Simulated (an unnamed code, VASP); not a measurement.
**GaAs: VASP beside the unnamed code**

Contents of INCAR:

```
SYSTEM = GaAs
  PREC = Accurate
  ENCUT = 520
  EDIFF = 1E-6
  ISMEAR = 0
  SIGMA = 0.1
  LREAL = .False.
  LASPH = .True.
  NELM = 80
  ALGO = Normal
  ISIF = 2
  LWAVE = .False.
  LCHARG = .False.
  GGA = PE
  NBANDS = 26
```

File KPOINTS:

```
Automatic mesh
0
Gamma
  9 9 4
  0 0 0
```

The input POSCAR:

```
GaAs
1.0
    3.9935904432      0.0000000000      0.0000000000
   -1.9967952216      3.4585507761      0.0000000000
    0.0000000000      0.0000000000      6.5861091900
Ga As
2 2
Direct
    0.3333333300      0.6666666700      0.9999841000
    0.6666666700      0.3333333300      0.4999841000
    0.3333333300      0.6666666700      0.3740159000
    0.6666666700      0.3333333300      0.8740159000
```

Input for the unnamed code:

```yaml
crystal:
  lattice:
    - [3.9935904432, 0.0, 0.0]
    - [-1.9967952216, 3.4585507761, 0.0]
    - [0.0, 0.0, 6.58610919]
  atoms:
    - { symbol: Ga, position: [0.33333333, 0.66666667, 0.9999841] }
    - { symbol: Ga, position: [0.66666667, 0.33333333, 0.4999841] }
    - { symbol: As, position: [0.33333333, 0.66666667, 0.3740159] }
    - { symbol: As, position: [0.66666667, 0.33333333, 0.8740159] }
basis:
  ecutwfc: 420
kpoints:
  mp_grid: { grid: [9, 9, 4] }
hamiltonian:
  xc: pbe
scf:
  occupations: { method: gaussian, width: 0.1 }
output:
  forces: true
  stress: true
  eigenvalues: true
```

Measurements of this composition are mostly on another form, of space group No. 216.

Alike in both runs: task single point; functional PBE; k mesh 9 × 9 × 4; occupations gaussian, width 0.1 eV; no spin polarisation.

|  | VASP | unnamed code |
| --- | --- | --- |
| version | VASP 6.6.1 | unnamed code |
| potentials or method | VASP PAW PBE potentials, release 64 (Ga_d, As) | scalar-relativistic, plane waves, PAW |
| plane-wave cutoff (eV) | 520 | 420 |
| valence electrons in the cell | 36 | 56 |

|  | VASP | unnamed code | unnamed code less VASP |
| --- | --- | --- | --- |
| gap on the k mesh at the Fermi level (eV) | 0.47 | 0.47 | -0.004 |
| least direct gap on the mesh (eV) | 0.47 | 0.47 | -0.004 |
| pressure (GPa) | 2.9 | 2.7 | -0.18 |
| largest component of the traceless stress (GPa) | 0.06 | 0.07 | +0.005 |
| rms of the force components (eV/Å) | 0.009 | 0.008 | -0.0004 |

Atom by atom the forces differ by 0.000 eV/Å (rms over components). The two sets of potentials don't hold the same shells in valence.

Caveats: an odd mesh through Γ misses points on the zone boundary, where band edges often lie.

Cost of the runs:

- unnamed code: 3.6 s of wall time on 1 thread (processor not recorded), started by `dft run input.yaml --threads 1 --pin off --max-ram 1331MiB --backend cpu --events-out ev --progress --plain --runs-dir out`.

Each time is that of a single run on a shared host, so it is rough. A run may also have computed things that aren't shown. The unnamed code was a development build.
